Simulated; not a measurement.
# Response of YAs to small distortions

```
Y As
1.0
     0.00000    2.89300    2.89300
     2.89300    0.00000    2.89300
     2.89300    2.89300    0.00000
Y As
1 1
Direct
  0.00000 0.00000 0.00000
  0.50000 0.50000 0.50000
```

Atoms are numbered in the order listed.

The cell is COD entry 9008767, as deposited and not checked against the literature; nothing was relaxed.

Theory: DFT, PBE, all-electron LAPW, scalar-relativistic.

The runs use a Γ-centred 12×12×12 k mesh, Fermi–Dirac smearing of 0.05 eV, basis error target 0.25 meV/atom, no spin polarisation.

The unchanged cell is at 1.60 GPa, so energy changes include a term −P ΔV where the volume moves.

In a metal, stresses and small energies carry noise from the k mesh.

x, y and z are the Cartesian axes of the cell as listed; fractional coordinates follow a strain, and an engineering shear is twice the off-diagonal strain component.

With this change (x and y strained by -3 %, z held), what becomes of the energy and stress?

Energy change +48 meV/atom; stress change (xx, yy, zz, yz, xz, xy) 8.00, 8.00, 1.62, 0.00, 0.00, 0.00 GPa, compression positive.

With this change (equal xy, yz and zx engineering shear strains of -3 %), what becomes of the energy and stress?

Energy change +8 meV/atom; stress change (xx, yy, zz, yz, xz, xy) 0.01, 0.01, 0.01, 1.10, 1.10, 1.10 GPa, compression positive.

With atom 1 (Y) moved by (0.1200, 0.0000, 0.0000) Å: energy change +19 meV/atom; stress change (xx, yy, zz, yz, xz, xy) 1.41, -0.06, -0.06, 0.00, 0.00, 0.00 GPa, compression positive; change of the force on Y1 (-0.628, 0.000, 0.000) eV/Å.

What force constant does this one finite step give for Y1 along its displacement (all its periodic images move with it)?

k = −ΔF·u/|u|² = 5.23 eV/Å², so the force pulls the atom back.

Run times: 4 timed runs behind this (inputs of 2 atoms) took 32 s to 1.9 min of wall time each, on one thread of Arm Neoverse V1 (where recorded). Launch command: `dft run input.yaml --threads 1 --pin off --max-ram 2048MiB --backend cpu --events-out ev --progress --plain --runs-dir out`. Some hosts were shared with other jobs. The program was a development build.
